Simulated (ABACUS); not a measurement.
# NbRh (P4/mmm) in ABACUS: equation of state

How stiff is NbRh in PBE, and what volume does it want? The cell is scaled to several volumes.

Everything below comes from runs of ABACUS 3.10.1. Logs are shortened: lines on timing, memory, paths and dates and some standing lists are left out, and cuts for length are marked.

## Step 1: Starting point

It takes space group P4/mmm (No. 123, tetragonal). Conventional cell: a = 2.842 Å, b = 2.842 Å, c = 3.809 Å, α = 90.00°, β = 90.00°, γ = 90.00°. Rh (site symmetry 4/mmm) has 8 Nb at 2.77 Å and 4 Rh at 2.84 Å as nearest neighbours. Around Nb (site symmetry 4/mmm) lie 8 Rh at 2.77 Å and 4 Nb at 2.84 Å.

## Step 2: Equation of state, PBE, 14.46 Å³/atom (volume scaled by 0.94)

INPUT

```
INPUT_PARAMETERS
suffix              NbRh
calculation         scf
basis_type          pw
pseudo_dir          ./
symmetry            1
dft_functional      pbe
ecutwfc             89
pseudo_rcut         10
nspin               1
nbands              19
ks_solver           dav
smearing_method     fd
smearing_sigma      0.00367493
scf_thr             1e-08
scf_nmax            100
mixing_type         broyden
mixing_beta         0.7
cal_force           1
cal_stress          1
kpar                4
```

STRU

```
ATOMIC_SPECIES
Rh 102.9055 Rh.upf
Nb 92.9064 Nb.upf

LATTICE_CONSTANT
1.8897261246

LATTICE_VECTORS
2.7839837210 0.0000000000 0.0000000000
0.0000000000 2.7839837210 0.0000000000
0.0000000000 0.0000000000 3.7312434881

ATOMIC_POSITIONS
Direct

Rh
0.0
1
0.5000000000 0.5000000000 0.5000000000 1 1 1

Nb
0.0
1
0.0000000000 0.0000000000 0.0000000000 1 1 1
```

KPT

```
K_POINTS
0
Gamma
9 9 7 0 0 0
```

Potentials or basis: PseudoDojo NC SR 0.4.1 PBE standard, plane waves.

Command:

```bash
$ OMP_NUM_THREADS=1 mpirun -np 4 abacus > log
```

running log:

```text
ABACUS v3.10.1

               Atomic-orbital Based Ab-initio Computation at UStc

 ------------------------------------------------------------------------------------

 READING GENERAL INFORMATION
                           global_out_dir = OUT.NbRh/
                           global_in_card = INPUT
                               pseudo_dir = ./
                              orbital_dir =
                                    DSIZE = 4
                                    GSIZE = 1

 READING UNITCELL INFORMATION
                                    ntype = 2
                  lattice constant (Bohr) = 1.88973
              lattice constant (Angstrom) = 1

 READING ATOM TYPE 1
                               atom label = Rh
                      L=0, number of zeta = 1
                      L=1, number of zeta = 1
                      L=2, number of zeta = 1
             number of atom for this type = 1

 READING ATOM TYPE 2
                               atom label = Nb
                      L=0, number of zeta = 1
                      L=1, number of zeta = 1
                      L=2, number of zeta = 1
             number of atom for this type = 1

                        TOTAL ATOM NUMBER = 2
DIRECT COORDINATES
    atom                   x                   y                   z     mag                  vx                  vy                  vz
taud_Rh1            0.5000000000        0.5000000000        0.5000000000  0.0000        0.0000000000        0.0000000000        0.0000000000
taud_Nb1            0.0000000000        0.0000000000        0.0000000000  0.0000        0.0000000000        0.0000000000        0.0000000000

                          Volume (Bohr^3) = 195.157
                             Volume (A^3) = 28.9192

 Lattice vectors: (Cartesian coordinate: in unit of a_0)
             +2.78398                  +0                  +0
                   +0            +2.78398                  +0
                   +0                  +0            +3.73124
 Reciprocal vectors: (Cartesian coordinate: in unit of 2 pi/a_0)
            +0.359198                  -0                  +0
                   -0           +0.359198                  -0
                   +0                  -0           +0.268007
 The esolver type has been set to : ksdft_pw

                PAO radial cut off (Bohr) = 10

 Read in pseudopotential file is Rh.upf
                     pseudopotential type = NC
          exchange-correlation functional = PBE
                 nonlocal core correction = 1
                        valence electrons = 17
                                     lmax = 2
                           number of zeta = 4
                     number of projectors = 6
                           L of projector = 0
                           L of projector = 0
                           L of projector = 1
                           L of projector = 1
                           L of projector = 2
                           L of projector = 2
[... 183 lines left out ...]

 Init Non-Local PseudoPotential table :
 Init Non-Local-Pseudopotential done.

                                     npwx = 2786

 Make real space PAO into reciprocal space.
       max mesh points in Pseudopotential = 1001
     dq(describe PAO in reciprocal space) = 0.01
                                    max q = 1136

 number of pseudo atomic orbitals for Rh is 4
WARNING: norm of atomic wavefunction # 3 of atomic type Rh is 0.999998, renormalized
WARNING: norm of atomic wavefunction # 4 of atomic type Rh is 0.999701, renormalized

 number of pseudo atomic orbitals for Nb is 4
WARNING: norm of atomic wavefunction # 3 of atomic type Nb is 0.999884, renormalized
WARNING: norm of atomic wavefunction # 4 of atomic type Nb is 0.999302, renormalized

 -------------------------------------------
 SELF-CONSISTENT
 -------------------------------------------
                                 init_chg = atomic

 PW ALGORITHM --------------- ION=   1  ELEC=   1--------------------------------
 Notice: Threshold on eigenvalues was too large.
 hsover_error=0.3 > DRHO=0.181568
 Origin diag ethr = 0.01
 New diag ethr = 0.000605227

 Density error is 0.183688407176
                          Error Threshold = 0.000605226794329
----------------------------------------------------------
     Energy           Rydberg                 eV
----------------------------------------------------------
 E_KohnSham     -359.1523395636      -4886.5182680962
 E_Harris       -363.6011930600      -4947.0480252138
 E_Fermi        1.7088341753         23.2498817217
----------------------------------------------------------
[... 75 lines left out ...]
 Density error is 2.85210061428e-10
                          Error Threshold = 6.10605870705e-11
----------------------------------------------------------
     Energy           Rydberg                 eV
----------------------------------------------------------
 E_KohnSham     -359.1962857636      -4887.1161868219
 E_KS(sigma->0) -359.1958682291      -4887.1105059725
 E_Harris       -359.1962927409      -4887.1162817518
 E_band         -7.1453293423        -97.2171931423
 E_one_elec     -64.5421991030       -878.1416692513
 E_Hartree      54.4200899050        740.4233083805
 E_xc           -64.1978497046       -873.4565553298
 E_Ewald        -284.8754917919      -3875.9299089226
 E_entropy(-TS) -0.0008350692        -0.0113616987
 E_descf        0.0000000000         0.0000000000
 E_exx          0.0000000000         0.0000000000
 E_Fermi        1.6538785736         22.5021724012
----------------------------------------------------------

 charge density convergence is achieved
 final etot is -4887.1161868 eV
 EFERMI = 22.502172401 eV

 STATE ENERGY(eV) AND OCCUPATIONS    NSPIN == 1
 1/15 kpoint (Cartesian) = 0.0000 0.0000 0.0000 (2773 pws)
       1       -56.1243     0.00352734
       2       -32.2478     0.00352734
       3       -24.1038     0.00352734
       4       -23.8701     0.00352734
       5       -23.8701     0.00352734
       6       -8.34916     0.00352734
[... 104 lines left out ...]
       6       -8.32812      0.0141093
[... 11 lines left out ...]
      18        26.1015    7.69804e-34
      19        26.8762    1.43515e-40

[... levels at 9 further k points ...]

------------------------------------------------------------------------------------------
 TOTAL-FORCE (eV/Angstrom)
------------------------------------------------------------------------------------------
                       Rh1         0.0000000000         0.0000000000         0.0000000000
                       Nb1         0.0000000000         0.0000000000         0.0000000000
------------------------------------------------------------------------------------------

----------------------------------------------------------------
 TOTAL-STRESS (KBAR)
----------------------------------------------------------------
       236.1838404974         0.0000000000         0.0000000000
         0.0000000000       236.1838404974         0.0000000000
        -0.0000000000         0.0000000000       292.7778126577
----------------------------------------------------------------
 TOTAL-PRESSURE: 255.048498 KBAR

 --------------------------------------------
 !FINAL_ETOT_IS -4887.1161868218923701 eV
 --------------------------------------------
```

stdout:

```text
ABACUS v3.10.1

               Atomic-orbital Based Ab-initio Computation at UStc

%%%%%%%%%%%%%%%%%%%%%%%%%%%%%%%%%%%%%%%%%%%%%%%%%%%%%%%%%%%%%%%%%%%%%%%%%%%%%%%%%%%%%%%%%%%%%%%%%%%%%%%%%
 Warning: the number of valence electrons in pseudopotential > 9 for Rh: [Kr] 4d8 5s1
[... 35 lines left out ...]
 TOTAL-STRESS (KBAR)
----------------------------------------------------------------
       236.1838404974         0.0000000000         0.0000000000
         0.0000000000       236.1838404974         0.0000000000
        -0.0000000000         0.0000000000       292.7778126577
----------------------------------------------------------------
 TOTAL-PRESSURE: 255.048498 KBAR
```

It took 14 s on 4 MPI ranks of AMD EPYC 7R43 (Zen 3), shared host; peak memory 0.32 GiB.

What came out:

| Property | Result |
| --- | --- |
| Free energy | -4887.1162 eV |
| Pressure | 25.5 GPa |
| Band gap on the k mesh | none (metal or under the smearing width) |

## Step 3: Equation of state, PBE, 14.77 Å³/atom (volume scaled by 0.96)

INPUT is that of step 2.

Edit STRU of step 2 so:

```diff
@@ -8,5 +8,5 @@
 LATTICE_VECTORS
-2.7839837210 0.0000000000 0.0000000000
-0.0000000000 2.7839837210 0.0000000000
-0.0000000000 0.0000000000 3.7312434881
+2.8035898861 0.0000000000 0.0000000000
+0.0000000000 2.8035898861 0.0000000000
+0.0000000000 0.0000000000 3.7575207164
```

KPT is that of step 2.

Potentials or basis: PseudoDojo NC SR 0.4.1 PBE standard, plane waves.

Command:

```bash
$ OMP_NUM_THREADS=1 mpirun -np 4 abacus > log
```

Run time: 13 s. Hardware: 4 MPI ranks of AMD EPYC 7R43 (Zen 3), shared host; peak memory 0.32 GiB.

It converged, with:

| Quantity | Value |
| --- | --- |
| Free energy | -4887.2014 eV |
| Pressure | 18.9 GPa |
| Band gap on the k mesh | none (metal or under the smearing width) |

## Step 4: Equation of state, PBE, 15.07 Å³/atom (volume scaled by 0.98)

INPUT is that of step 3.

Edit STRU of step 3 so:

```diff
@@ -8,5 +8,5 @@
 LATTICE_VECTORS
-2.8035898861 0.0000000000 0.0000000000
-0.0000000000 2.8035898861 0.0000000000
-0.0000000000 0.0000000000 3.7575207164
+2.8229255998 0.0000000000 0.0000000000
+0.0000000000 2.8229255998 0.0000000000
+0.0000000000 0.0000000000 3.7834354713
```

KPT is that of step 3.

Command:

```bash
$ OMP_NUM_THREADS=1 mpirun -np 4 abacus > log
```

Wall time 22 s (4 MPI ranks of AMD EPYC 7R43 (Zen 3), shared host); peak memory 0.36 GiB.

Results (log left out):

- Free energy: -4887.2625 eV
- Pressure: 12.9 GPa
- Band gap on the k mesh: none (metal or under the smearing width)

## Step 5: Equation of state, PBE, 15.38 Å³/atom

INPUT is that of step 4.

Edit STRU of step 4 so:

```diff
@@ -8,5 +8,5 @@
 LATTICE_VECTORS
-2.8229255998 0.0000000000 0.0000000000
-0.0000000000 2.8229255998 0.0000000000
-0.0000000000 0.0000000000 3.7834354713
+2.8420000000 0.0000000000 0.0000000000
+0.0000000000 2.8420000000 0.0000000000
+0.0000000000 0.0000000000 3.8090000000
```

KPT is that of step 4.

Command:

```bash
$ OMP_NUM_THREADS=1 mpirun -np 4 abacus > log
```

It took 21 s on 4 MPI ranks of AMD EPYC 7R43 (Zen 3), shared host; peak memory 0.36 GiB.

It converged, with:

| Item | Value |
| --- | --- |
| Free energy | -4887.3019 eV |
| Pressure | 7.6 GPa |
| Band gap on the k mesh | none (metal or under the smearing width) |

## Step 6: Equation of state, PBE, 15.69 Å³/atom (volume scaled by 1.02)

INPUT is that of step 5.

Edit STRU of step 5 so:

```diff
@@ -8,5 +8,5 @@
 LATTICE_VECTORS
-2.8420000000 0.0000000000 0.0000000000
-0.0000000000 2.8420000000 0.0000000000
-0.0000000000 0.0000000000 3.8090000000
+2.8608217406 0.0000000000 0.0000000000
+0.0000000000 2.8608217406 0.0000000000
+0.0000000000 0.0000000000 3.8342259007
```

KPT is that of step 5.

Potentials or basis: PseudoDojo NC SR 0.4.1 PBE standard, plane waves.

Command:

```bash
$ OMP_NUM_THREADS=1 mpirun -np 4 abacus > log
```

Wall time 23 s (4 MPI ranks of AMD EPYC 7R43 (Zen 3), shared host); peak memory 0.36 GiB.

It converged, with:

* Free energy: -4887.3218 eV
* Pressure: 2.8 GPa
* Band gap on the k mesh: none (metal or under the smearing width)

## Step 7: Equation of state, PBE, 16.00 Å³/atom (volume scaled by 1.04)

INPUT is that of step 6.

Edit STRU of step 6 so:

```diff
@@ -8,5 +8,5 @@
 LATTICE_VECTORS
-2.8608217406 0.0000000000 0.0000000000
-0.0000000000 2.8608217406 0.0000000000
-0.0000000000 0.0000000000 3.8342259007
+2.8793990257 0.0000000000 0.0000000000
+0.0000000000 2.8793990257 0.0000000000
+0.0000000000 0.0000000000 3.8591241692
```

KPT is that of step 6.

Potentials or basis: PseudoDojo NC SR 0.4.1 PBE standard, plane waves.

Command:

```bash
$ OMP_NUM_THREADS=1 mpirun -np 4 abacus > log
```

running log:

```text
ABACUS v3.10.1

               Atomic-orbital Based Ab-initio Computation at UStc

 ------------------------------------------------------------------------------------

 READING GENERAL INFORMATION
                           global_out_dir = OUT.NbRh/
                           global_in_card = INPUT
                               pseudo_dir = ./
                              orbital_dir =
                                    DSIZE = 4
                                    GSIZE = 1

 READING UNITCELL INFORMATION
                                    ntype = 2
                  lattice constant (Bohr) = 1.88973
              lattice constant (Angstrom) = 1

 READING ATOM TYPE 1
                               atom label = Rh
                      L=0, number of zeta = 1
                      L=1, number of zeta = 1
                      L=2, number of zeta = 1
             number of atom for this type = 1

 READING ATOM TYPE 2
                               atom label = Nb
                      L=0, number of zeta = 1
                      L=1, number of zeta = 1
                      L=2, number of zeta = 1
             number of atom for this type = 1

                        TOTAL ATOM NUMBER = 2
DIRECT COORDINATES
    atom                   x                   y                   z     mag                  vx                  vy                  vz
[... 334 lines left out ...]
 E_KohnSham     -359.2115699052      -4887.3241382360
 E_KS(sigma->0) -359.2110879322      -4887.3175806563
 E_Harris       -359.2111688275      -4887.3186812937
 E_band         -12.3709417518       -168.3152974508
 E_one_elec     -78.3822833472       -1066.4456757724
 E_Hartree      58.5680370532        796.8590245989
 E_xc           -63.9608522625       -870.2320397056
 E_Ewald        -275.4355074027      -3747.4923321976
 E_entropy(-TS) -0.0009639461        -0.0131151594
 E_descf        0.0000000000         0.0000000000
 E_exx          0.0000000000         0.0000000000
 E_Fermi        1.4664506583         19.9520847890
----------------------------------------------------------

 charge density convergence is achieved
 final etot is -4887.3241382 eV
 EFERMI = 19.952084789 eV

 STATE ENERGY(eV) AND OCCUPATIONS    NSPIN == 1
 1/15 kpoint (Cartesian) = 0.0000 0.0000 0.0000 (3049 pws)
       1       -58.4633     0.00352734
       2       -34.9569     0.00352734
       3       -26.4036     0.00352734
       4       -26.2312     0.00352734
       5       -26.2312     0.00352734
       6       -11.0315     0.00352734
[... 104 lines left out ...]
       6       -11.0147      0.0141093
[... 11 lines left out ...]
      18        23.1710    1.55134e-30
      19        23.7765    8.52701e-36

[... levels at 9 further k points ...]

------------------------------------------------------------------------------------------
 TOTAL-FORCE (eV/Angstrom)
------------------------------------------------------------------------------------------
                       Rh1         0.0000000000         0.0000000000         0.0000000000
                       Nb1         0.0000000000         0.0000000000         0.0000000000
------------------------------------------------------------------------------------------

----------------------------------------------------------------
 TOTAL-STRESS (KBAR)
----------------------------------------------------------------
       -24.1797817718         0.0000000000         0.0000000000
         0.0000000000       -24.1797817718         0.0000000000
        -0.0000000000         0.0000000000         1.7292692280
----------------------------------------------------------------
 TOTAL-PRESSURE: -15.543431 KBAR

 --------------------------------------------
 !FINAL_ETOT_IS -4887.3241382359656200 eV
 --------------------------------------------
```

It took 23 s on 4 MPI ranks of AMD EPYC 7R43 (Zen 3), shared host; peak memory 0.36 GiB.

What came out:

```yaml
Free_energy: -4887.3241 eV
Pressure: -1.6 GPa
Band_gap_on_the_k_mesh: none (metal or under the smearing width)
```

## Step 8: Equation of state, PBE, 16.31 Å³/atom (volume scaled by 1.06)

INPUT is that of step 7.

Edit STRU of step 7 so:

```diff
@@ -8,5 +8,5 @@
 LATTICE_VECTORS
-2.8793990257 0.0000000000 0.0000000000
-0.0000000000 2.8793990257 0.0000000000
-0.0000000000 0.0000000000 3.8591241692
+2.8977396413 0.0000000000 0.0000000000
+0.0000000000 2.8977396413 0.0000000000
+0.0000000000 0.0000000000 3.8837052406
```

KPT is that of step 7.

Command:

```bash
$ OMP_NUM_THREADS=1 mpirun -np 4 abacus > log
```

Run time: 24 s. Hardware: 4 MPI ranks of AMD EPYC 7R43 (Zen 3), shared host; peak memory 0.36 GiB.

It converged, with:

```
Free energy            : -4887.3107 eV
Pressure               : -5.5 GPa
Band gap on the k mesh : none (metal or under the smearing width)
```

## Step 9: Equation of state, PBE

Potentials or basis: PseudoDojo NC SR 0.4.1 PBE standard, plane waves.

No new run: the results of the series are fitted here.

What came out:

```
Equilibrium volume                        : 15.89 Å³/atom
Bulk modulus at fixed shape and positions : 221 GPa
Pressure derivative of the bulk modulus   : 4.4
```

Energy against volume, from the lowest point:
```
volume (Å³/atom)  energy (meV/atom)
          14.460             103.98
          14.767              61.37
          15.075              30.82
          15.383              11.12
          15.690               1.17
          15.998               0.00
          16.306               6.73
```

Caveat: the cell was scaled at fixed shape and fractional positions, which overstates the stiffness of a crystal with free parameters, most of all of layers and chains.
